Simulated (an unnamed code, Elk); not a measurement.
Density of states of SrPb₃

```
Sr Pb
1.0
     4.95500    0.00000    0.00000
     0.00000    4.95500    0.00000
     0.00000    0.00000    5.02500
Sr Pb
1 3
Direct
  0.00000 0.00000 0.00000
  0.50000 0.50000 0.00000
  0.00000 0.50000 0.50000
  0.50000 0.00000 0.50000
```

The cell is COD entry 1523141, as deposited and not checked against the literature; nothing was relaxed. It is an old determination, and later ones may differ.

No spin–orbit coupling, which matters for the heavy atoms here.

Theory: DFT, PBE, all-electron APW+lo, Dirac cores, scalar-relativistic bands (Elk 11.2.3 with local patches).

Settings: a Γ-centred 7×7×7 k mesh, Fermi–Dirac smearing of 0.0816 eV, R·Kmax = 8 on the mean sphere radius, lmax = 10, no spin polarisation; local orbitals for empty d or f shells were added to the species files; the unnamed code's LAPW agrees with Elk's plain run of this crystal in finding no gap (where the two part, Elk's levels and gaps are left out).

States per eV and cell, averaged over 0.4 eV, from -9.8 to 5.9 eV, with energies (bin centres) from the Fermi level; empty bins are left out. The partial columns, the largest 3 alone, are parts inside the muffin-tin spheres by angular momentum, or the part between the spheres (interstitial), summed over atoms of an element.

| E (eV) | total | interstitial | Pb p | Pb s |
| --- | --- | --- | --- | --- |
| -9.7 | 1.36 | 0.44 | 0.03 | 0.86 |
| -9.3 | 1.18 | 0.37 | 0.03 | 0.76 |
| -8.9 | 0.89 | 0.27 | 0.02 | 0.58 |
| -8.5 | 1.94 | 0.54 | 0.05 | 1.31 |
| -8.1 | 2.94 | 0.78 | 0.06 | 2.04 |
| -7.7 | 2.13 | 0.53 | 0.04 | 1.52 |
| -7.4 | 1.76 | 0.40 | 0.03 | 1.31 |
| -7.0 | 1.36 | 0.28 | 0.02 | 1.04 |
| -6.6 | 0.32 | 0.06 | 0.00 | 0.25 |
| -3.9 | 0.05 | 0.03 | 0.02 | 0.00 |
| -3.5 | 0.68 | 0.39 | 0.25 | 0.01 |
| -3.1 | 1.67 | 0.95 | 0.60 | 0.04 |
| -2.7 | 2.10 | 1.17 | 0.76 | 0.07 |
| -2.3 | 2.40 | 1.30 | 0.90 | 0.07 |
| -2.0 | 2.84 | 1.51 | 1.09 | 0.07 |
| -1.6 | 3.44 | 1.81 | 1.29 | 0.11 |
| -1.2 | 2.83 | 1.47 | 1.02 | 0.11 |
| -0.8 | 1.94 | 0.98 | 0.70 | 0.10 |
| -0.4 | 2.05 | 1.03 | 0.72 | 0.10 |
| 0.0 | 1.44 | 0.71 | 0.52 | 0.07 |
| 0.4 | 2.32 | 1.13 | 0.86 | 0.11 |
| 0.7 | 2.03 | 0.97 | 0.74 | 0.11 |
| 1.1 | 2.75 | 1.30 | 0.98 | 0.16 |
| 1.5 | 1.95 | 0.92 | 0.69 | 0.09 |
| 1.9 | 2.04 | 0.96 | 0.70 | 0.07 |
| 2.3 | 1.88 | 0.91 | 0.58 | 0.06 |
| 2.7 | 2.22 | 1.07 | 0.64 | 0.05 |
| 3.1 | 3.77 | 1.85 | 0.87 | 0.07 |
| 3.4 | 5.00 | 2.48 | 0.85 | 0.08 |
| 3.8 | 5.28 | 2.56 | 0.84 | 0.08 |
| 4.2 | 5.32 | 2.46 | 1.05 | 0.08 |
| 4.6 | 3.95 | 1.80 | 0.85 | 0.09 |
| 5.0 | 3.47 | 1.57 | 0.83 | 0.11 |
| 5.4 | 2.24 | 0.96 | 0.59 | 0.04 |
| 5.8 | 1.89 | 0.72 | 0.47 | 0.02 |

Question: Which of the resolved shells contributes most within 0.3 eV of the Fermi level?

Answer: Pb p, with 36 % of all states there; Sr d follows with 5 %.

Wall time with 4 atoms in the input: unnamed code, 2.2 min on one thread (processor not recorded). Time covers all that its run computed. Some hosts were shared, so the times are rough. The unnamed code was a development build.
